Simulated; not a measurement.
## Zone-centre phonons of BeCo: input and output

These are results of an electronic-structure code, DFT PBEsol, scalar-relativistic, plane waves, PAW, not measurements.

Launched with:
```bash
dft run input.yaml --threads 1 --pin off --max-ram 3072MiB --backend cpu --events-out ev --progress --plain --runs-dir out
```

Input (bare energies are in eV):
```yaml
crystal:
  lattice:
    - [2.5662623473, 0.0, 0.0]
    - [0.0, 2.5662623473, 0.0]
    - [0.0, 0.0, 2.5662623473]
  atoms:
    - { symbol: Be, position: [0.0, 0.0, 0.0] }
    - { symbol: Co, position: [0.5, 0.5, 0.5], spin: 0.39 }
basis:
  ecutwfc: 420
kpoints:
  mp_grid: { grid: [16, 16, 16] }
hamiltonian:
  xc: pbesol
scf:
  occupations: { method: gaussian, width: 0.2 }
output:
  eigenvalues: true
  populations: true
magnetization:
  spin_polarized: true
phonons:
  method: dfpt
  eigenvectors: true
```

The end of the output:
```
--- Phonons (Γ-DFPT): 2 representative perturbations + reference, on 405 of 4096 k-points (Σ response iterations 6) ---
  k mesh reduced under 8 symmetry operations, with k and −k counted as one. Each operation leaves every solved perturbation unchanged. A smaller set is not used because it would not reduce the number of displacements ...
  ASR residual: 4.622e-5 → 0.000e0 eV/Å²; symmetrization residual: 8.469e-7 eV/Å²
  ASR residual per site (eV/Å²): 1.72e-5 4.62e-5
  Γ frequencies (cm⁻¹): 0.00 0.00 0.00 542.03 542.03 542.03
  non-analytic LO–TO correction: not included (Born effective charges unavailable; polar crystals: no LO–TO splitting at Γ)
--- Löwdin populations: 2 sites ---
  site symbol q [e]    m [muB]
     0     Be      1.0208    -0.0038
     1     Co     17.2358     0.3630
  spilling = 0.039129 (of n_electrons = 19.000000)
```

The run took 93 s on 1 thread of Arm Neoverse N1, with other jobs on the host, peak memory 0.77 GiB.

In a metal, frequencies and elastic constants depend on the k mesh and the smearing, soft modes and shear constants most.